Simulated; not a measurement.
Runs of the program on ZrSeS. Symmetry: P3m1, No. 156, trigonal system. Conventional cell: a = 3.750 Å, b = 3.750 Å, c = 6.235 Å, α = 90.00°, β = 90.00°, γ = 120.00°. Zr (site symmetry 3m) is surrounded by 3 S at 2.57 Å and 3 Se at 2.70 Å. Se (site symmetry 3m) has 3 Zr at 2.70 Å as nearest neighbours. Around S (site symmetry 3m) lie 3 Zr at 2.57 Å. The cell comes from a database or a generator and needn't be the stable form of this composition.

| level | U | gap on the mesh (eV) | pressure (GPa) | largest force (eV/Å) |
| --- | --- | --- | --- | --- |
| PBEsol+U | Zr d U = 8 eV | 2.40 | 5.2 | 0.51 |
| PBEsol+U | Zr d U = 4 eV | 1.31 | 1.0 | 0.12 |
| PBEsol+U | Zr d U = 2 eV | 0.93 | -0.8 | 0.04 |
| PBEsol+U | Zr d U = 6 eV | 1.80 | 3.0 | 0.31 |
| PBEsol | - | (a) | -2.4 | (b) |

Alike in all rows: task density of states; potentials or basis all-electron LAPW, scalar-relativistic; no spin polarisation; cell as given; k mesh 8 × 8 × 5; cutoff (eV) 213; smearing fermi-dirac 0.05 eV; basis error allowed 0.002 eV/atom.

Problem. Fill in the values left out.

Solution. (a) 0.65; (b) 0.18.

Caveats: an odd mesh through Γ misses points on the zone boundary, where band edges often lie; this functional lacks dispersion, which binds the layers, so the pressure and a relaxed spacing across them are unreliable; U is the effective U less J, on atomic orbitals that reach past the spheres (some runs).

A k mesh can miss the band edges, and the runs leave out spin-orbit coupling on Se, Zr.

Time and hardware: 5 timed runs behind this (inputs of 3 atoms) took 18 to 29 s of wall time each (median 28 s), on 2 threads of Intel Xeon Platinum 8259CL (Skylake/Cascade Lake). Launch command: `dft run input.yaml --threads 2 --pin off --max-ram 8192MiB --backend cpu --events-out ev --progress --plain --runs-dir out`. The hosts were shared, and the program was a development build.
